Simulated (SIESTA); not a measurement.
NiO2: single point with PBEsol

NiO2:

```
Ni O
1.0
     2.43770   -1.40705    0.00000
     2.43770    1.40705    0.00000
    -1.60732    0.00000    4.52531
Ni O
1 2
Direct
  0.00000 0.00000 0.00000
  0.26200 0.26200 0.76900
  0.73800 0.73800 0.23100
```

```
Program             : SIESTA 5.4.2
Task                : single point
Functional          : PBEsol
Potentials or basis : PseudoDojo 0.4 standard (PBEsol files)
Basis               : DZP (energy shift 0.003 Ry; two zetas on semicore shells)
Grid cutoff         : 800 Ry
Energy shift        : 0.003 Ry
k mesh              : 11 × 11 × 6
Occupations         : fermi-dirac, width 0.05 eV
Spin                : collinear spin, ferromagnetic start
Starting moments    : [1.0, 0.0, 0.0] μB
```

```
Pressure               : -16.2 GPa
Largest force          : 1.768 eV/Å
Band gap on the k mesh : 0.60 eV, indirect (least direct gap 0.76 eV)
Net moment             : 0.00 μB per cell
Hirshfeld charges      : Ni +0.33; O -0.16 e
Voronoi charges        : Ni +0.40; O -0.20 e
```

Forces on the atoms (eV/Å):
```
Ni   0.000  0.000  0.000
O   -0.213  0.000  1.756
O    0.213  0.000 -1.756
```

Stress tensor (GPa, compression positive):
```
-15.12   0.00   2.29
  0.00 -13.80   0.00
  2.29   0.00 -19.57
```

Levels at points of the mesh, in eV from the valence-band top:
Spin up:
```csv
k point,band 12,band 13,band 14,band 15,band 16,band 17,band 18,band 19
"(0.00, 0.00, 0.00)",-0.87,-0.80,-0.59,-0.46,1.77,1.88,7.23,11.05
"(0.00, 0.00, 0.50)",-1.90,-0.97,-0.87,-0.29,1.82,1.95,8.96,10.12
```
Spin down:
| k point | band 12 | band 13 | band 14 | band 15 | band 16 | band 17 | band 18 | band 19 |
| --- | --- | --- | --- | --- | --- | --- | --- | --- |
| (0.00, 0.00, 0.00) | -0.87 | -0.80 | -0.59 | -0.46 | 1.77 | 1.88 | 7.23 | 11.05 |
| (0.00, 0.00, 0.50) | -1.90 | -0.97 | -0.87 | -0.29 | 1.82 | 1.95 | 8.96 | 10.12 |

Run time: 97 s on 1 thread of Arm Neoverse V1, with other jobs on the host, peak memory 0.28 GiB.

Caveat: Mulliken charges of long-ranged orbitals can have an unphysical sign; short orbitals over semicore shells can move pressures by several GPa; so large a pressure means that the cell lies far from this level's equilibrium, or that cutoff or potentials fall short; an odd mesh through Γ misses points on the zone boundary, where band edges often lie; the basis of atomic orbitals isn't converged, which shifts pressures, moduli and gaps; forces of over 1 eV/Å show positions far from the minimum, so gaps and moduli don't describe the material at rest. PBEsol gaps usually lie below the measured ones, often by a third to a half.
